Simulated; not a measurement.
Crystal: MgO2.

```
CELL_PARAMETERS angstrom
4.82861 0.00000 0.00000
0.00000 4.82861 0.00000
0.00000 0.00000 4.82861
ATOMIC_POSITIONS crystal
Mg 0.00000 0.00000 0.00000
Mg 0.50000 0.00000 0.50000
Mg 0.50000 0.50000 0.00000
Mg 0.00000 0.50000 0.50000
O 0.58942 0.91058 0.08942
O 0.91058 0.08942 0.58942
O 0.08942 0.58942 0.91058
O 0.41058 0.41058 0.41058
O 0.58942 0.58942 0.58942
O 0.91058 0.41058 0.08942
O 0.08942 0.91058 0.41058
O 0.41058 0.08942 0.91058
```

The cell is a database's computed one.

Base run:

- Program: an electronic-structure code
- Functional: PBE
- Potentials or basis: built-in PAW
- Cutoff: 420 eV (not typed: the program's choice for these potentials)
- k mesh: 6 × 6 × 6
- Occupations: gaussian, width 0.013 eV
- Spin: no spin polarisation

Its results: band gap on the k mesh 3.98 eV, indirect (least direct gap 4.11 eV); pressure 5.6 GPa; largest force 0.081 eV/Å.

Q: The run is repeated on the same cell with these changes: functional from PBE to r2SCAN; cutoff from 420 eV (not typed: the program's choice for these potentials) to 500 eV (not typed: the program's choice for these potentials); occupations from gaussian, width 0.013 eV to fermi-dirac, width 0.05 eV. What comes out?

A: Band gap on the k mesh 4.65 eV, indirect (least direct gap 4.78 eV); pressure 0.2 GPa; largest force 0.210 eV/Å.

Caveats: the PAW data sets come from PBE, with cores solved anew for the run's functional, which leaves a small shift of forces and pressure (some runs).

Wall time of the runs with 12 atoms in the input: PBE single point, 3.5 s; r2SCAN band structure, 20 s. They ran on 4 threads of Arm Neoverse V1. Launch command: `dft run input.yaml --threads 4 --pin off --max-ram 11264MiB --backend cpu --events-out ev --progress --plain --runs-dir out`. The times give a sense of scale, and aren't a controlled comparison. The hosts were shared, and the program was a development build.
